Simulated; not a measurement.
# AlP (F-43m) in the unnamed code: convergence with scf exx energy threshold

Aim: find how far scf exx energy threshold must go before the results for AlP settle, at HSE06. This setting moves, with any that are tied to it; all else stays.

All numbers are computed with the unnamed code; they aren't measurements. Logs are shortened: lines on timing, memory, paths and dates and some standing lists are left out, and cuts for length are marked.

**1. The structure**

Symmetry: F-43m, No. 216, cubic system. Conventional cell: a = 5.451 Å, b = 5.451 Å, c = 5.451 Å, α = 90.00°, β = 90.00°, γ = 90.00°. P (site symmetry -43m) is surrounded by 4 Al at 2.36 Å. Around Al (site symmetry -43m) lie 4 P at 2.36 Å.

**2. With scf exx energy threshold 0.01**

input.yaml reads:

```yaml
crystal:
  lattice:
    - [0.0, 2.7255, 2.7255]
    - [2.7255, 0.0, 2.7255]
    - [2.7255, 2.7255, 0.0]
  atoms:
    - { symbol: P, position: [0.75, 0.75, 0.75] }
    - { symbol: Al, position: [0.0, 0.0, 0.0] }
hamiltonian:
  xc: hse06
  pseudopotentials: { kind: paw, source: jth }
kpoints:
  mp_grid: { grid: [4, 4, 4] }
scf:
  occupations: { method: cold, width: 0.05 }
  exx: { energy_threshold: 0.01 }
output:
  forces: true
  stress: true
  eigenvalues: true
```

Potentials or basis: JTH PAW.

The run is started by

```sh
dft run input.yaml --threads 2 --pin off --max-ram 5632MiB --backend cpu --events-out ev --progress --plain --runs-dir out
```

Run time: 26 s. Hardware: 2 threads of Intel Xeon at 2.50GHz (Skylake/Cascade Lake), shared host; peak memory 0.55 GiB.

What came out:

| Item | Value |
| --- | --- |
| Free energy | -1295.1922 eV |
| Pressure | 1.7 GPa |
| Band gap on the k mesh | 2.25 eV, indirect (least direct gap 4.30 eV) |

**3. With scf exx energy threshold 0.001**

input.yaml, as its differences from that of step 2:

```diff
@@ -15,3 +15,3 @@
   occupations: { method: cold, width: 0.05 }
-  exx: { energy_threshold: 0.01 }
+  exx: { energy_threshold: 0.001 }
 output:
```

Potentials or basis: JTH PAW.

The run is started by

```sh
dft run input.yaml --threads 2 --pin off --max-ram 5632MiB --backend cpu --events-out ev --progress --plain --runs-dir out
```

It took 25 s on 2 threads of Intel Xeon at 2.50GHz (Skylake/Cascade Lake), shared host; peak memory 0.55 GiB.

What came out:

* Free energy: -1295.1922 eV
* Pressure: 1.7 GPa
* Band gap on the k mesh: 2.25 eV, indirect (least direct gap 4.30 eV)

**4. With scf exx energy threshold 0.0001**

input.yaml, as its differences from that of step 3:

```diff
@@ -15,3 +15,3 @@
   occupations: { method: cold, width: 0.05 }
-  exx: { energy_threshold: 0.001 }
+  exx: { energy_threshold: 0.0001 }
 output:
```

The run is started by

```sh
dft run input.yaml --threads 2 --pin off --max-ram 5632MiB --backend cpu --events-out ev --progress --plain --runs-dir out
```

Run time: 28 s. Hardware: 2 threads of Intel Xeon at 2.50GHz (Skylake/Cascade Lake), shared host; peak memory 0.55 GiB.

Results:

| Quantity | Value |
| --- | --- |
| Free energy | -1295.1922 eV |
| Pressure | 1.7 GPa |
| Band gap on the k mesh | 2.25 eV, indirect (least direct gap 4.30 eV) |

**5. With scf exx energy threshold 1e-05**

input.yaml, as its differences from that of step 4:

```diff
@@ -15,3 +15,3 @@
   occupations: { method: cold, width: 0.05 }
-  exx: { energy_threshold: 0.0001 }
+  exx: { energy_threshold: 1.0e-05 }
 output:
```

The run is started by

```sh
dft run input.yaml --threads 2 --pin off --max-ram 5632MiB --backend cpu --events-out ev --progress --plain --runs-dir out
```

Run time: 27 s. Hardware: 2 threads of Intel Xeon at 2.50GHz (Skylake/Cascade Lake), shared host; peak memory 0.55 GiB.

Results (log left out):

```
Free energy            : -1295.1922 eV
Pressure               : 1.7 GPa
Band gap on the k mesh : 2.25 eV, indirect (least direct gap 4.30 eV)
```

**6. With scf exx energy threshold 1e-06**

input.yaml, as its differences from that of step 5:

```diff
@@ -15,3 +15,3 @@
   occupations: { method: cold, width: 0.05 }
-  exx: { energy_threshold: 1.0e-05 }
+  exx: { energy_threshold: 1.0e-06 }
 output:
```

Potentials or basis: JTH PAW.

The run is started by

```sh
dft run input.yaml --threads 2 --pin off --max-ram 5632MiB --backend cpu --events-out ev --progress --plain --runs-dir out
```

It took 26 s on 2 threads of Intel Xeon at 2.50GHz (Skylake/Cascade Lake), shared host; peak memory 0.55 GiB.

It converged, with:

- Free energy: -1295.1922 eV
- Pressure: 1.7 GPa
- Band gap on the k mesh: 2.25 eV, indirect (least direct gap 4.30 eV)

**7. With scf exx energy threshold 1e-07**

input.yaml, as its differences from that of step 6:

```diff
@@ -15,3 +15,3 @@
   occupations: { method: cold, width: 0.05 }
-  exx: { energy_threshold: 1.0e-06 }
+  exx: { energy_threshold: 1.0e-07 }
 output:
```

Potentials or basis: JTH PAW.

The run is started by

```sh
dft run input.yaml --threads 2 --pin off --max-ram 5632MiB --backend cpu --events-out ev --progress --plain --runs-dir out
```

Output:

```text
Warning: the checks of this P dataset prove no rule for summing its radial tables, as where they were carried onto another mesh than they were made on, and Gregory's rule is taken, under which a leading mesh point left out moves its sums only by what lay on the interval it spanned. That does not make them correct, and they differ from Quantum ESPRESSO's on this file; a re-export a fraction of a mesh step off can move them. hamiltonian.pseudopotentials.radial_quadrature: simpson_from_first_knot sums it by `pw.x`'s rule; on a PAW file no value gives `pw.x`'s numbers. What more to know: hamiltonian.pseudopotentials.radial_quadrature, in the input reference
Warning: the checks of this Al dataset prove no rule for summing its radial tables, as where they were carried onto another mesh than they were made on, and Gregory's rule is taken, under which a leading mesh point left out moves its sums only by what lay on the interval it spanned. That does not make them correct, and they differ from Quantum ESPRESSO's on this file; a re-export a fraction of a mesh step off can move them. hamiltonian.pseudopotentials.radial_quadrature: simpson_from_first_knot sums it by `pw.x`'s rule; on a PAW file no value gives `pw.x`'s numbers. What more to know: hamiltonian.pseudopotentials.radial_quadrature, in the input reference
Warning: output.stress: scf.convergence.dr2_threshold = 1e-7 eV (the SCF's general default) is looser than the 2e-10 eV advised for a printed stress (1e-10 eV for each atom of the cell: 2). What an SCF threshold leaves in a stress goes as its square root, and in the free energy as the threshold itself, and one threshold admits the most on a small cell: of the crystals measured, under no hybrid functional and no lock of the moments, on runs that ended without the residual-converged pass, on stresses that held no estimate of that error, the worst erred by over 100 MPa in a component at 1e-7 eV an atom and by under 5 at 1e-10. Set scf.convergence.dr2_threshold to 2e-10 eV or tighter. The threshold is an SCF's pass mark: one that does not reach it within its budget of iterations ends unconverged, or closes short of it on a stop that the run arms, and scf.convergence.dr2_threshold's page says what that costs each kind of run
Warning: output.stress: scf.exx.energy_threshold = 1e-7 eV is looser than the 2e-8 eV advised for a stress under a hybrid functional (1e-8 eV for each atom of the cell: 2). Every SCF of the exchange loop can meet its threshold on dr2 while the loop round them stops early: no threshold on dr2 bounds what that leaves in the stress. Set scf.exx.energy_threshold to 2e-8 eV or tighter. The threshold is the loop's pass mark: a loop that does not reach it within its budget of cycles ends unconverged, and scf.exx.energy_threshold's page has the law
Warning: RAYON_NUM_THREADS=2 ignored (pool sized by the plan → 2); use --threads N
Engine: dft, x86_64-unknown-linux-gnu
Pseudopotentials: kind: paw
Pseudopotential: P, paw, valence charge 5, recommended cutoff 840 eV (normal), P.paw
Pseudopotential: Al, paw, valence charge 3, recommended cutoff 570 eV (normal), Al.paw
Functional definition: HSE06
  parameter a = 0.25
  parameter omega = 0.11/bohr
  exchange = pbe_x - a*pbe_x_sr(omega) + a*exact_x_sr(omega)
  correlation = pbe_c
Crystal: 2 atoms, lattice volume = 40.492 Å³
Basis set: ecut = 840 eV, 2229 PW (Γ), exchange–correlation on 80×80×80 points (8 copies of the dense FFT grid, shifted against one another)
Bands: 8, of which v1, the nominal top of the filled ones, is band 4 counted from 1 (3 counted from 0)
Symmetry: 24 space group operations
Space group: F-43m (ITA 216), of the structure as read, at distance tolerance 3.4e-5 Å
k-points: 8 of 64 (time reversal used)
Non-local potential: P, projectors of the file, l = 0: 2, l = 1: 2
Non-local potential: Al, projectors of the file, l = 0: 2, l = 1: 2
PAW form: soft (Blöchl's): semilocal exchange-correlation on the pseudo side does not see the compensation charge
PAW frozen core: P, regenerated for the run's functional, and the local potential with it (the file was generated under x = pbe(κ = 0.804, μ = 0.2195149727645171), c = pbe(β = 0.06672455060314922))
PAW frozen core: Al, regenerated for the run's functional, and the local potential with it (the file was generated under x = pbe(κ = 0.804, μ = 0.2195149727645171), c = pbe(β = 0.06672455060314922))
PAW one-centre angular grid: P, 110 points (default); XC on 95 of its mesh's 817 points in the sphere
PAW one-centre angular grid: Al, 110 points (default); XC on 64 Gauss nodes
Initial density: superposition of atomic densities (chi_scale 0.1, normalization cell, long waves kept (reshape's long-wave potential 0.00 eV rms))
Initial wavefunctions: pseudopotential atomic-orbital guess
Functional: x = pbe(κ = 0.804, μ = 0.2195149727645171), c = pbe(β = 0.06672455060314922), warm-up for x = pbe(κ = 0.804, μ = 0.2195149727645171) + 0.25 (exact − pbe) at short range (hse, ω = 0.20786987370883472 Å⁻¹), c = pbe(β = 0.06672455060314922); HSE06 as pw.x's `hse` composes it (authors' and Libxc's form: `xc: wpbeh`)
SCF iter   1: F=—  HF=-1294.460331 eV  |F-HF|=—  |Δ(HF+E_count)|=         —  Δρ=4.65e-2  dr2=1.12e0  ethr=1.00e-1  ⟨swp⟩=4.5  Hψ=286  notcnv=0
preconditioner: auto → none  [insulator: Δε(μ)=2.140 eV  Ē_g=10.222 eV  σ=0.050 eV  W_gap=1.00  n_scr=8 (ndim 8)  ℏωp=16.5 eV  f_vac=0.002  D(μ)=0.00/eV (n_scr^D=0)]
iter 2 solved again at ethr=1.28e-3 eV; its pass at ethr=1.40e-2 eV (dr2=1.03e-1 eV) is discarded
SCF iter   2: F=—  HF=-1294.192374 eV  |F-HF|=—  |Δ(HF+E_count)|=   2.68e-1  S|Δr|=    0.00e0  Δρ=1.94e-2  dr2=1.07e-1  ethr=1.28e-3  ⟨swp⟩=3.0  Hψ=288  notcnv=0
[... 12 lines left out ...]
SCF iter   3: F=—  HF=-1295.192219 eV  |F-HF|=—  |Δ(HF+E_count)|=   1.56e-3  S|Δr|=    0.00e0  Δρ=2.98e-4  dr2=2.76e-5  ethr=3.41e-6  ⟨swp⟩=3.1  Hψ=133  notcnv=0
SCF iter   4: F=—  HF=-1295.192210 eV  |F-HF|=—  |Δ(HF+E_count)|=   8.72e-6  S|Δr|=    0.00e0  Δρ=2.33e-5  dr2=3.82e-6  ethr=2.79e-7  ⟨swp⟩=2.4  Hψ=100  notcnv=0
SCF iter   5: F=-1295.192238 eV  HF=-1295.192239 eV  |F-HF|=8.69e-7  |Δ(HF+E_count)|=   2.88e-5  S|Δr|=    0.00e0  Δρ=6.73e-5  dr2=1.70e-6  ethr=1.32e-9  ⟨swp⟩=4.9  Hψ=272  notcnv=0
SCF 2 stopped early in 5 iterations: F = -1295.192238 eV  dr2 = 1.70e-6
hybrid outer 1: dexx = +2.009e-3 eV, tail = 4.00e-6 eV
Exchange kernel: α = 0.2500, screened, ω = 0.2079 Å⁻¹, Wigner–Seitz truncation, v(0) = 1021.1243 eV·Å³, q-mesh 4×4×4, nearest image of the exchange supercell L = 15.42 Å, pair-density grid 20×20×20, without the augmentation charges, whose exchange is taken in its separable form by FFT convolution over the k-point mesh (sized by the pseudopotential files, 30×30×30 at the most)
Frozen-core exchange: fock
SCF iter   1: F=—  HF=-1295.192248 eV  |F-HF|=—  |Δ(HF+E_count)|=         —  Δρ=1.39e-5  dr2=7.52e-8  ethr=2.50e-7  ⟨swp⟩=3.4  Hψ=143  notcnv=0
preconditioner: auto → none  [insulator: Δε(μ)=2.254 eV  Ē_g=11.397 eV  σ=0.050 eV  W_gap=1.00  n_scr=8 (ndim 8)  ℏωp=16.5 eV  f_vac=0.002  D(μ)=-0.00/eV (n_scr^D=0)]
SCF iter   2: F=—  HF=-1295.192248 eV  |F-HF|=—  |Δ(HF+E_count)|=   1.56e-8  S|Δr|=    0.00e0  Δρ=3.50e-6  dr2=3.59e-9  ethr=9.14e-10  ⟨swp⟩=3.0  Hψ=128  notcnv=0
SCF iter   3: F=-1295.192248 eV  HF=-1295.192248 eV  |F-HF|=3.23e-10  |Δ(HF+E_count)|=   1.16e-8  S|Δr|=    0.00e0  Δρ=1.08e-6  dr2=5.93e-10  ethr=1.95e-11  ⟨swp⟩=3.8  Hψ=190  notcnv=0  defer=2
SCF 3 converged in 3 iterations: F = -1295.192248 eV  dr2 = 5.93e-10
  Residual-converged pass: ⟨swp⟩=3.9  Hψ=143  notcnv=0  max |occ|·‖R‖ = 7.1e-7 eV (tolerance 7.7e-7 eV)  dr2=5.83e-10  dr2_onsite=3.58e-11  max |Δocc| = 5.7e-229
hybrid outer 2: dexx = +1.350e-8 eV, tail = 1.29e-9 eV, Δε = 8.66e-4 eV (about 4.03e-5 eV left of the loop's levels)
hybrid SCF converged: 2 outer / 8 inner (+4 warm-up), last move |dexx| = 1.35e-8 eV, tail = 1.29e-9 eV
Stability not checked: this state was not tested for a lower state beside it, because the functional holds exact exchange (a hybrid, or Hartree-Fock), whose exchange loop this test does not read (fock_operator; see scf.lower_state_search)
Free energy (F): -1295.192248 eV
Frozen-core exchange: fock
Harris-Foulkes:  -1295.192248 eV  (|F-HF|=3.23e-10)
Internal energy: -1295.192248 eV  (E = F + TS)
E sigma→0 (E₀):  -1295.192248 eV
Fermi energy:    5.794331 eV
Step filling:    the computed levels leave a gap of 2.2538 eV = 45.1 smearing widths at the electron count; against every level under it full and every level over it empty, smearing changes F+E_penalty+E_count by +2.60e-226 meV and its σ→0 estimate by -2.24e-221 meV
--- Per-component energies (eV) ---
  E_band       = -2.084099
  E_kinetic    = 92.354538
  E_local      = -96.341862  (includes V_loc(G=0)·N_el)
  E_nonlocal   = 60.717326
  E_hartree    = 25.308174
  E_xc         = -74.510646
  E_vxc        = -78.070977  (∫ρ·V_xc dr)
  E_exx        = -11.937868  (= α·E_x^exact, valence–valence)
  E_paw        = -1052.989571  (= ΣΔE_a)
  E_vpaw       = -7.483893  (= ΣTr[D̂ρ^β])
  E_aug_tail   = -0.000016  (compensation charges beyond the density's cutoff)
  E_ewald      = -237.673915
  E_core_change = -0.118408  (= ΣΔE_core)
  E_smearing   = 0.000000  (= −TS)
  E_closure    = 0.000000  (closes the sum)
  Σ components = -1295.192248   (vs F -1295.192248, Δ=2.27e-13)
--- Forces (eV/Å), atoms counted from 1 ---
  atom   1  P      0.00000000    -0.00000000     0.00000000
  atom   2  Al    -0.00000000    -0.00000000     0.00000000
  max |Σ_I F_I| component: 1.11e-16 eV/Å
--- Stress (GPa, compression-positive) ---
        1.748226       0.000000      -0.000000
       -0.000000       1.748226       0.000000
       -0.000000       0.000000       1.748226
  P = ⅓ Tr σ = 1.7482 GPa (17.482 kbar)
--- Band table (eV; the first three rows and the last of 8) ---
  k-point 0: bands = ["-8.1456", "4.6321", "4.6321", "4.6321", "8.9291", "10.1362", "10.1362", "10.1362"]
  k-point 1: bands = ["-7.4132", "1.1750", "4.1493", "4.1493", "8.8733", "10.7601", "10.7601", "12.6924"]
  k-point 2: bands = ["-6.2682", "-1.4810", "3.7880", "3.7880", "8.3253", "10.3777", "10.3777", "13.9404"]
  k-point 7: bands = ["-5.4694", "-0.7846", "1.1509", "1.5714", "9.7849", "11.6989", "11.7243", "12.0822"]
```

It took 25 s on 2 threads of Intel Xeon at 2.50GHz (Skylake/Cascade Lake), shared host; peak memory 0.55 GiB.

What came out:

- Free energy: -1295.1922 eV
- Pressure: 1.7 GPa
- Band gap on the k mesh: 2.25 eV, indirect (least direct gap 4.30 eV)

**8. The series at a glance**

| scf exx energy threshold | energy less the tightest run, at zero smearing (meV/atom) | SCF cycles | CPU time (s) | peak memory (GiB) |
| --- | --- | --- | --- | --- |
| 0.01 | 0.00 | 11 | 46 | 0.55 |
| 0.001 | 0.00 | 11 | 46 | 0.55 |
| 0.0001 | 0.00 | 11 | 47 | 0.55 |
| 1e-05 | 0.00 | 11 | 47 | 0.55 |
| 1e-06 | 0.00 | 11 | 47 | 0.55 |
| 1e-07 | 0.00 | 12 | 46 | 0.55 |

Against the tightest run, the energy stays within 1 meV/atom from 0.01 on. The tightest run that finished is the yardstick and may itself not be fully converged.

Caveats: all runs use coarse meshes; the thresholds are loose for stress.
